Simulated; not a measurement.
Runs of the program on TaN. It takes space group P-6m2 (No. 187, hexagonal). The conventional cell has a = 2.938 Å, b = 2.938 Å, c = 2.883 Å, α = 90.00°, β = 90.00°, γ = 120.00°. Ta (site symmetry -6m2) has 6 N at 2.23 Å as nearest neighbours. Around N (site symmetry -6m2) lie 6 Ta at 2.23 Å.

```csv
task,level,potentials or basis,U,cutoff (eV),basis error allowed,gap on the mesh (eV),pressure (GPa)
band structure,r2SCAN,"all-electron LAPW, scalar-relativistic",-,350,0.001 eV/atom,-,-0.1
density of states,PBEsol+U,"all-electron LAPW, scalar-relativistic",Ta d U = 2 eV,350,0.001 eV/atom,none,(a)
density of states,PBEsol+U,"all-electron LAPW, scalar-relativistic",Ta d U = 4 eV,350,0.001 eV/atom,none,-1.1
density of states,PBEsol,all-electron PAW datasets made for the crystal,-,480,-,none,-4.8
```

Alike in all rows: no spin polarisation; cell as given; k mesh 10 × 10 × 9; smearing fermi-dirac 0.05 eV.

Question: Fill in the values left out.

Answer: (a) -3.1.

Caveats: U is the effective U less J, on atomic orbitals that reach past the spheres (some runs); U without spin polarisation on a metal has little footing (some runs); the program warned that the printed levels may be off, so bands, gaps and densities of states are rough (some runs).

A k mesh can miss the band edges, and the runs leave out spin-orbit coupling on Ta.

A gap of «none» marks a metal or a gap under the smearing width.

Not every run made on this cell is shown here.

Run times: 4 timed runs behind this (inputs of 2 atoms) took 14 to 44 s of wall time each, on one thread of various AMD EPYC and Arm Neoverse processors. Of these: r2SCAN band structure, 14 s. Launch command: `dft run input.yaml --threads 1 --pin off --max-ram 3072MiB --backend cpu --events-out ev --progress --plain --runs-dir out`. The hosts were shared with other jobs. The program was a development build.
